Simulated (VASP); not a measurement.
Wanted: the native input for a VASP 6.6.1 run.

- Task: single point
- Functional: PBEsol
- Potentials or basis: VASP PAW PBE potentials, release 64 (Ni, O)
- Cutoff: 520 eV
- k mesh: 9 × 9 × 3
- Occupations: gaussian, width 0.05 eV
- Spin: collinear spin, antiferromagnetic start
- Starting moments: [1.0, -1.0, 0.0, 0.0, 0.0, 0.0] μB
- Hubbard terms: Ni d U = 5.5 eV
- Further INCAR settings: ALGO = Fast; EDIFF = 1e-06; NBANDS = 35

The structure of NiO2 lies in POSCAR:

```
NiO2
1.0
    2.4376995600     -1.4070497400      0.0000000000
    2.4376995600      1.4070497400      0.0000000000
   -3.2146394200      0.0000000000      9.0506183600
Ni O
2 4
Direct
    0.0000000000      0.0000000000      0.0000000000
    0.0000000000      0.0000000000      0.5000000000
    0.7380000000      0.7380000000      0.1155000000
    0.2620000000      0.2620000000      0.3845000000
    0.7380000000      0.7380000000      0.6155000000
    0.2620000000      0.2620000000      0.8845000000
```

One way to write it, as run:

INCAR

```
SYSTEM = NiO2
  ALGO = Fast
  EDIFF = 1E-6
  ENCUT = 520
  GGA = PS
  ISIF = 2
  ISMEAR = 0
  ISPIN = 2
  LASPH = .True.
  LCHARG = .False.
  LDAU = .True.
  LDAUJ = 0 0
  LDAUL = 2 -1
  LDAUPRINT = 1
  LDAUTYPE = 2
  LDAUU = 5.5 0
  LMAXMIX = 4
  LORBIT = 11
  LREAL = .False.
  LWAVE = .False.
  MAGMOM = 1 -1 0 0 0 0
  NBANDS = 35
  NELM = 150
  PREC = Accurate
  SIGMA = 0.05
```

KPOINTS

```
k-points
0
Gamma
  9 9 3
  0 0 0
```

Potentials or basis: VASP PAW PBE potentials, release 64 (Ni, O).

Run with:

```console
$ cat potpaw_PBE.64/Ni/POTCAR potpaw_PBE.64/O/POTCAR > POTCAR
$ mpirun -np 1 vasp_std > vasp.out
```

It gave:

```yaml
Pressure: -22.8 GPa
Largest_force: 2.342 eV/Å
Band_gap_on_the_k_mesh: 1.03 eV
Net_moment: 0.00 μB per cell
Valence_electrons_inside_the_program's_atomic_spheres: Ni 9.42; O 4.83
```

Caveat: the PAW data sets were made with another functional, which shifts forces and pressure a little; an odd mesh through Γ misses points on the zone boundary, where band edges often lie.

Wall time 14 min on 1 thread of Intel(R) Xeon(R) Platinum 8375C CPU @ 2.90GHz (Ice Lake) (shared host), peak memory 0.36 GiB.
